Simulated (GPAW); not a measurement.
Runs of GPAW 26.7.0 on LiCl. It takes space group Fm-3m (No. 225, cubic). The conventional cell has a = 5.130 Å, b = 5.130 Å, c = 5.130 Å, α = 90.00°, β = 90.00°, γ = 90.00°. Around Cl (site symmetry m-3m) lie 6 Li at 2.56 Å. Li (site symmetry m-3m) has 6 Cl at 2.56 Å as nearest neighbours. 

| task | level | cell | optimizer | fmax | max steps | convergence | gap on the mesh (eV) | pressure (GPa) | relaxed volume (Å³/atom) |
| --- | --- | --- | --- | --- | --- | --- | --- | --- | --- |
| relaxation of cell and atoms | PBEsol+D4 | relaxed | BFGS | 0.02 eV/Å | 60 | density=1e-05 forces=0.0001 | 6.47 | 0.1 | (a) |
| relaxation of cell and atoms | PBEsol+D3(BJ) | relaxed | BFGS | 0.02 eV/Å | 60 | density=1e-05 forces=0.0001 | 6.66 | 0.0 | (b) |
| relaxation of cell and atoms | PBEsol | relaxed | BFGS | 0.02 eV/Å | 60 | density=1e-05 forces=0.0001 | (c) | 0.1 | 16.25 |
| single point | PBEsol | as given | - | - | - | - | 6.12 | -1.2 | - |
| relaxation of cell and atoms | PBEsol+D3(BJ)+ATM | relaxed | BFGS | 0.02 eV/Å | 60 | density=1e-05 forces=0.0001 | 6.61 | 0.0 | 15.56 |
| relaxation of cell and atoms | PBEsol+D3 | relaxed | BFGS | 0.02 eV/Å | 60 | density=1e-05 forces=0.0001 | 6.55 | 0.2 | 15.70 |
| single point | PBEsol | atoms moved at random, drawn with an rms of 0.05 Å | - | - | - | - | 6.11 | -1.0 | - |

Alike in all rows: potentials or basis PAW data sets generated in the run's folder for this functional, pw; no spin polarisation; k mesh 9 × 9 × 9; cutoff (eV) 800; smearing fermi-dirac 0.05 eV.

Estimate the missing entries.

(a) 15.92; (b) 15.44; (c) 6.34.

Caveats: an odd mesh through Γ misses points on the zone boundary, where band edges often lie; the real-space grid changes only in steps as the cell moves (some runs).

Runs at the PBE level aren't shown here.

Run times: 7 timed runs behind this (inputs of 2 atoms) took 7.8 to 55 s of wall time each (median 23 s), on one thread of Intel Xeon 6975P-C (Granite Rapids). Among them: PBEsol cell relaxation, 18 s; PBEsol+D3 cell relaxation, 19 s; PBEsol+D3(BJ) cell relaxation, 23 s; PBEsol single point (2 runs), 7.8 to 55 s each; PBEsol+D4 cell relaxation, 35 s. The times give a sense of scale, and aren't a controlled comparison. The hosts were shared with other jobs, which can slow a run.
